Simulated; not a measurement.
# Molecular dynamics of AgO

Method: PBE, scalar-relativistic; no spin polarisation; PAW, 420 eV, 3×4×3 k-mesh, Gaussian smearing of 0.05 eV. The datasets are the program's generated set soft_2.

The chain of runs began from a cell as deposited in COD, expanded in volume. The relaxation kept the space group but changed the cell's proportions, one axis by 5 % at equal volume, so the results may not describe the measured structure.

A 1×1×1 supercell of the relaxed crystal (8 atoms) starts from its ideal positions with Maxwell–Boltzmann velocities for 300 K; NVT with a Langevin thermostat, time step 2.0 fs.

```xyz
8
Lattice="5.751 0.000 0.004 0.000 3.730 0.000 -1.620 0.000 5.353" Properties=species:S:1:pos:R:3 pbc="T T T"
Ag    4.130    0.000    5.357
Ag   -0.810    1.865    2.677
Ag    2.065    0.000    2.679
Ag    1.255    1.865    5.355
O     1.330    1.177    1.170
O     3.611    3.042    1.510
O     2.800    2.552    4.187
O     0.520    0.687    3.847
```

Problem. How do temperature, potential energy and pressure develop over the first steps?

Solution. Kinetic energy flows into the lattice: the temperature goes from 262 K to a minimum of 125 K at 20 fs and stands at 143 K after 40 fs, with the potential energy 19 meV/atom over the start. Starting from the bottom of their wells, the modes swing together and trade kinetic for potential energy, and the thermostat adds or takes energy besides: kinetic plus potential energy has changed by 3 meV/atom at the last step. On so few atoms its random kicks make the temperature jump from step to step. The run is far too short for thermal averages. The temperature counts 3N degrees of freedom, and the pressure holds the kinetic part.

| t (fs) | T (K) | E_pot − E_pot(0) (meV/atom) | P (GPa) | rms shift (Å) |
| --- | --- | --- | --- | --- |
| 0.0 | 262 | 0.0 | 0.26 | 0.000 |
| 2.0 | 225 | 0.3 | 0.41 | 0.009 |
| 4.0 | 218 | 1.5 | 0.56 | 0.017 |
| 6.0 | 244 | 3.4 | 0.76 | 0.025 |
| 8.0 | 223 | 5.9 | 0.95 | 0.033 |
| 10.0 | 196 | 8.7 | 1.13 | 0.041 |
| 12.0 | 188 | 11.6 | 1.31 | 0.048 |
| 14.0 | 173 | 14.3 | 1.46 | 0.053 |
| 16.0 | 156 | 16.7 | 1.58 | 0.058 |
| 18.0 | 133 | 18.4 | 1.65 | 0.062 |
| 20.0 | 125 | 19.5 | 1.71 | 0.066 |
| 22.0 | 149 | 20.0 | 1.78 | 0.069 |
| 24.0 | 162 | 19.5 | 1.81 | 0.072 |
| 26.0 | 186 | 18.2 | 1.85 | 0.074 |
| 28.0 | 187 | 17.0 | 1.88 | 0.076 |
| 30.0 | 183 | 16.0 | 1.88 | 0.078 |
| 32.0 | 162 | 15.4 | 1.84 | 0.080 |
| 34.0 | 193 | 15.3 | 1.84 | 0.083 |
| 36.0 | 215 | 15.8 | 1.84 | 0.086 |
| 38.0 | 184 | 17.0 | 1.83 | 0.089 |
| 40.0 | 143 | 18.8 | 1.82 | 0.093 |

Positions (Å) and forces (eV/Å) at t = 22.0 fs:

```xyz
8
Lattice="5.751 0.000 0.004 0.000 3.730 0.000 -1.620 0.000 5.353" Properties=species:S:1:pos:R:3:forces:R:3 pbc="T T T"
Ag    4.148   -0.030    5.332    0.308    0.189    0.387
Ag   -0.844    1.875    2.697    0.010    0.066   -0.246
Ag    2.126   -0.007    2.699   -1.130    0.311    0.377
Ag    1.240    1.869    5.308   -0.127    0.093    1.134
O     1.373    1.122    1.139   -0.236   -0.009    0.088
O     3.533    3.012    1.513    0.984   -0.315   -0.305
O     2.838    2.508    4.268   -0.170    0.231   -0.879
O     0.520    0.754    3.834    0.361   -0.566   -0.556
```

The k-mesh is coarse, so small energy differences aren't converged.

The run behind this (8 atoms in its input) took 68 s (wall time) on 8 threads (processor not recorded). The command was `dft run input.yaml --threads 8 --pin off --max-ram 12288MiB --backend cpu --events-out ev --progress --plain --runs-dir out`. The program was a development build.
